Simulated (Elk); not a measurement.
**BAs under changes of volume**

One of the cells (13.626 Å³/atom); the others are scaled copies at fixed shape and fractional positions:

```
CELL_PARAMETERS angstrom
0.00000 2.38850 2.38850
2.38850 0.00000 2.38850
2.38850 2.38850 0.00000
ATOMIC_POSITIONS crystal
As 0.75000 0.75000 0.75000
B 0.00000 0.00000 0.00000
```

```yaml
Program: Elk 11.2.3 (patched build)
Functional: LDA
Potentials_or_basis: APW+lo converged
rgkmax: 10
k_mesh: 10 × 10 × 10
Occupations: fermi-dirac, width 0.05 eV
Spin: no spin polarisation
```

```tsv
volume (Å³/atom)	energy over the lowest point (meV/atom)	gap on the mesh (eV)
12.809	6.80	1.08
13.081	0.65	1.10
13.354	0.00	1.11
13.626	4.30	1.13
13.899	13.06	1.15
14.171	25.83	1.16
14.444	?	?
```

Task: What does the run at 14.444 Å³/atom give?

Result: Energy over the lowest point 42.22 meV/atom; gap on the mesh 1.18 eV.

Worked out: A Birch-Murnaghan fit of order 3 (a polynomial in V^(-2/3)) to the other rows has its minimum at 13.25 Å³/atom with B0 = V·E''(V) = 147 GPa and B' = 4.1. It gives 42.26 meV/atom at 14.444 Å³/atom, against the run's 42.22. A straight line through the other rows of the gap, of slope 0.806 eV per unit of ln V, extrapolates to 1.18 eV, against the run's 1.18.

Energies are extrapolated to zero smearing.

Caveats: some core charge leaks from the spheres.

A mesh can miss the band edges. Spin-orbit coupling on As is left out.

Cost: 7 timed runs behind this (LDA equation of state; inputs of 2 atoms) took 1.7 to 2.2 min of wall time each (median 1.9 min), on 4 threads of Arm Neoverse V2. Launch command: `OMP_NUM_THREADS=4 elk`. The hosts were shared, so the times are rough.
